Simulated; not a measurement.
A plane-wave DFT run (scalar-relativistic PAW potentials unless the input names others): input and command.

```yaml
crystal:
  lattice:
    - [0.0, 3.7444291711, 3.7444291711]
    - [3.7444291711, 0.0, 3.7444291711]
    - [3.7444291711, 3.7444291711, 0.0]
  atoms:
    - { symbol: Sc, position: [0.5, 0.5, 0.5] }
    - { symbol: Sc, position: [0.75, 0.75, 0.75] }
    - { symbol: Al, position: [0.125, 0.125, 0.125] }
    - { symbol: Al, position: [0.625, 0.125, 0.125] }
    - { symbol: Al, position: [0.125, 0.625, 0.125] }
    - { symbol: Al, position: [0.125, 0.125, 0.625] }
basis:
  ecutwfc: 420
kpoints:
  mp_grid: { grid: [1, 1, 1] }
hamiltonian:
  xc: pbe
  dispersion: d3bj
scf:
  occupations: { method: gaussian, width: 0.1 }
  max_iter: 60
output:
  forces: true
  eigenvalues: true
  stress: true
```

```bash
dft run input.yaml --threads 1 --pin off --max-ram 2560MiB --backend cpu --events-out ev --progress --plain --runs-dir out
```

Abridged log:
```
Pseudopotentials: kind: paw
Pseudopotential: Sc, paw, valence charge 11, recommended cutoff 420 eV (normal)
Pseudopotential: Al, paw, valence charge 3, recommended cutoff 420 eV (normal)
Functional definition: PBE
Crystal: 6 atoms, lattice volume = 104.999 Å³
Basis set: ecut = 420 eV, 2085 PW (Γ), exchange–correlation on 72×72×72 points (8 copies of the dense FFT grid, shifted against one another)
Bands: 23, of which v1, the nominal top of the filled ones, is band 17 counted from 1 (16 counted from 0)
Symmetry: 48 space group operations
Space group: Fd-3m (ITA 227), of the structure as read, at distance tolerance 4.7e-5 Å
k-points: 1
Initial density: superposition of atomic densities (neutral atoms: chi_scale 0, normalization atom), corrected by the library's trained network
Initial wavefunctions: pseudopotential atomic-orbital guess
Functional: x = pbe(κ = 0.804, μ = 0.21951497), c = pbe(β = 0.06672455)
SCF iter   1: F=—  HF=-6425.697606 eV  |F-HF|=—  |Δ(HF+E_count)|=         —  Δρ=2.61e-2  dr2=2.38e0  ethr=1.77e-3  ⟨swp⟩=12.0  Hψ=177  notcnv=0
SCF iter   2: F=—  HF=-6425.329155 eV  |F-HF|=—  |Δ(HF+E_count)|=   3.68e-1  Δρ=1.11e-2  dr2=3.26e-1  ethr=1.77e-3  ⟨swp⟩=2.0  Hψ=36  notcnv=0  defer=1
SCF iter   3: F=—  HF=-6425.266227 eV  |F-HF|=—  |Δ(HF+E_count)|=   6.29e-2  Δρ=4.96e-3  dr2=5.68e-2  ethr=9.58e-4  ⟨swp⟩=2.0  Hψ=25  notcnv=0  defer=1
SCF iter   4: F=—  HF=-6425.254093 eV  |F-HF|=—  |Δ(HF+E_count)|=   1.21e-2  Δρ=7.85e-4  dr2=6.57e-4  ethr=1.67e-4  ⟨swp⟩=2.0  Hψ=34  notcnv=0  defer=1
SCF iter   5: F=—  HF=-6425.254110 eV  |F-HF|=—  |Δ(HF+E_count)|=   1.75e-5  Δρ=1.76e-4  dr2=2.93e-5  ethr=1.93e-6  ⟨swp⟩=2.0  Hψ=40  notcnv=0  defer=1
SCF iter   6: F=—  HF=-6425.254068 eV  |F-HF|=—  |Δ(HF+E_count)|=   4.21e-5  Δρ=3.04e-5  dr2=1.16e-6  ethr=8.62e-8  ⟨swp⟩=3.0  Hψ=40  notcnv=0  defer=1
SCF iter   7: F=-6425.254068 eV  HF=-6425.254068 eV  |F-HF|=1.88e-8  |Δ(HF+E_count)|=   3.89e-8  Δρ=4.22e-6  dr2=3.14e-8  ethr=2.94e-10  ⟨swp⟩=8.0  Hψ=88  notcnv=0
SCF 1 converged in 7 iterations: F = -6425.254068 eV  dr2 = 3.14e-8
SCF converged after 7 iterations
Free energy (F): -6425.254068 eV
Harris-Foulkes:  -6425.254068 eV  (|F-HF|=1.88e-8)
Internal energy: -6425.141230 eV  (E = F + TS)
E sigma→0 (E₀):  -6425.197649 eV
Entropy (-TS):   -0.112838 eV (-18.806 meV/atom)
Fermi energy:    7.486451 eV
  E_disp       = -2.326600  (pairwise vdW)
--- Forces (eV/Å), atoms counted from 1 ---
  atom   1  Sc     0.00000000     0.00000000     0.00000000
  atom   2  Sc     0.00000000     0.00000000     0.00000000
  atom   3  Al     0.00000000     0.00000000     0.00000000
  atom   4  Al     0.00000000     0.00000000     0.00000000
  atom   5  Al     0.00000000     0.00000000     0.00000000
  atom   6  Al     0.00000000     0.00000000     0.00000000
--- Stress (GPa, compression-positive) ---
        0.540090       0.000000       0.000000
        0.000000       0.540090       0.000000
        0.000000       0.000000       0.540090
  P = ⅓ Tr σ = 0.5401 GPa (5.401 kbar)
```

Question: What should be changed?

Answer: The fault is one k-point for a small cell (kpoints.mp_grid.grid: [8, 8, 8] → [1, 1, 1], the first being the value of the sound run). Setting it back cures it. The run converged all the same, with an energy at zero smearing 268 meV/atom above the reference's, pressure 0.54 GPa, largest force 0.000 eV/Å, no gap on the mesh, so convergence alone doesn't show that an input is right. A reference run on usual settings, whose relaxation ended at this geometry, converged, and the end of its own relaxation has pressure -0.02 GPa, largest force 0.000 eV/Å, no gap on the mesh.

It took 0.73 s on 1 thread of Intel(R) Xeon(R) Platinum 8375C CPU @ 2.90GHz (Ice Lake) (shared host), peak memory 0.35 GiB.